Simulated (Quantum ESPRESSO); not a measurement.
# CuO under changes of volume

One of the cells (10.729 Å³/atom); the others are scaled copies at fixed shape and fractional positions:

```xyz
4
Lattice="2.8795 0.0000 0.0000 0.0391 2.8793 0.0000 0.0175 0.0172 5.1763" Properties=species:S:1:pos:R:3 pbc="T T T"
Cu    0.0195    1.4396    0.0000
Cu    1.4485    0.0086    2.5882
O     2.8881    0.0177    3.8817
O     0.0479    2.8788    1.2947
```

The cell comes from a database or a generator and needn't be the stable form of this composition.

* Program: Quantum ESPRESSO 7.5
* Functional: LDA
* Potentials or basis: GBRV 1.5 LDA
* Cutoff: 762 eV
* Density cutoff: 6095 eV
* k mesh: 8 × 8 × 4
* Occupations: fermi-dirac, width 0.05 eV
* Spin: no spin polarisation

| volume (Å³/atom) | energy over the lowest point (meV/atom) | pressure (GPa) | largest force (eV/Å) |
| --- | --- | --- | --- |
| 10.085 | 2.97 | 4.0 | 0.013 |
| 10.300 | 0.00 | -0.3 | 0.014 |
| 10.515 | 2.47 | -4.2 | 0.014 |
| 10.729 | 9.81 | -7.7 | 0.015 |
| 10.944 | 21.48 | -10.7 | 0.016 |
| 11.158 | ? | ? | ? |
| 11.373 | 55.84 | -15.7 | 0.018 |

Question: What does the run at 11.158 Å³/atom give?

Answer: Energy over the lowest point 36.96 meV/atom; pressure -13.3 GPa; largest force 0.017 eV/Å.

Worked out: A Birch-Murnaghan fit of order 3 (a polynomial in V^(-2/3)) to the other rows has its minimum at 10.31 Å³/atom with B0 = V·E''(V) = 195 GPa and B' = 4.7 at fixed shape and positions, which overstates the stiffness. It gives 36.92 meV/atom at 11.158 Å³/atom, against the run's 36.96, and -dE/dV = -12.9 GPa, against -13.3.

Energies are extrapolated to zero smearing.

Caveats: the run has no spin polarisation.

Time and hardware: 7 timed runs behind this (LDA single point; inputs of 4 atoms) needed 72 s to 1.8 min of wall time each (median 79 s), on 2 MPI ranks of Arm Neoverse V2. Launch command: `OMP_NUM_THREADS=1 mpirun -n 2 pw.x -nk 2 -in pw.in > pw.out`. The hosts were shared with other jobs.
